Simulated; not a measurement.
A series in volume per atom on GdIn

All results are calculated. Periodic Kohn-Sham DFT of a crystal at fixed atoms; pressure and stress are positive in compression; the energy is the free energy less that of spherical unpolarised free atoms; site moments are those in the method's own spheres, positive along +z.

Cell of the first row (space group Pm-3m, No. 221):
```
GdIn
1.0
      3.7228     0.0000     0.0000
      0.0000     3.7228     0.0000
      0.0000     0.0000     3.7228
Gd In
1 1
Direct
  0.00000 0.00000 0.00000
  0.50000 0.50000 0.50000
```

Settings of every row: method all-electron LAPW; functional PBEsol; relativity scalar; k mesh 9x9x9; filling fermi-dirac; smearing width 0.05 eV; basis error target 1 meV/atom; nucleus gaussian.

Atom:
| element | start moment (bohr magneton) |
| --- | --- |
| Gd | 7 |
| In | 0 |

Limits: no spin-orbit coupling on heavy atoms; open f shell, the state may not be the lowest; the cell comes from a prototype or a list of computed structures and needn't be the stable phase; with one magnetic atom in the cell only parallel moments are possible.

| row | volume per atom (Å³) | pressure (GPa) | energy less free atoms (eV/atom) | cell moment (bohr magneton) |
| --- | --- | --- | --- | --- |
| 1 | 25.797 | 1.061 | -9.2469 | 7.19 |
| 2 | 26.606 | -0.769 | -9.2475 | 7.2 |
| 3 | 27.429 | -2.359 | -9.2393 | 7.203 |
| 4 | 28.251 | ? | ? | ? |
| 5 | 29.074 | -4.811 | -9.2017 | 7.204 |

Question: what pressure and energy less free atoms should row 4 give?

Worked fit of pressure. Take u = (V_r/V)^(2/3) − 1 with V_r = 27.017 Å³ an atom, which is twice the finite (Eulerian) strain; such expansions in the strain, on which the Birch-Murnaghan equation of state is built, carry the rest volume and the bulk modulus. The shown rows have u = 0.03128, 0.01027, -0.01004, -0.04774. Least squares give pressure = −1.5963 + 78.001 × u + 223.18 × u² GPa; a straight line predicts inner rows, each left out in turn, worse (root mean square 0.22 against 0.0054 GPa). The rows lie off it by -0.001, 0.003, -0.002, 0.000. The withheld row has u = -0.02934, so the fit gives −1.5963 + 78.001 × (-0.02934) + 223.18 × (-0.02934)² = -3.693 GPa.

The calculation gave -3.697 GPa. The fit lies 0.004 GPa (0.068 % of the column's range) above it; its largest miss of a shown row is 0.003 GPa.

Worked fit of energy less free atoms. Take u = (V_r/V)^(2/3) − 1 with V_r = 27.017 Å³ an atom, which is twice the finite (Eulerian) strain; such expansions in the strain, on which the Birch-Murnaghan equation of state is built, carry the rest volume and the bulk modulus. The shown rows have u = 0.03128, 0.01027, -0.01004, -0.04774. Least squares give energy less free atoms = −9.24441 − 0.4025 × u + 10.312 × u² eV/atom; a straight line predicts inner rows, each left out in turn, worse (root mean square 0.01 against 8.2e-05 eV/atom). All shown rows lie on it to the printed digit. The withheld row has u = -0.02934, so the fit gives −9.24441 − 0.4025 × (-0.02934) + 10.312 × (-0.02934)² = -9.2237 eV/atom.

The calculation gave -9.2237 eV/atom. The fit meets it to the printed digit.

The other values of row 4: cell moment 7.203 bohr magneton.

Timing: 5 timed runs behind this (inputs of 2 atoms) took 34 to 51 s of wall time each (median 40 s), on one thread (processor not recorded). The program was a development build.
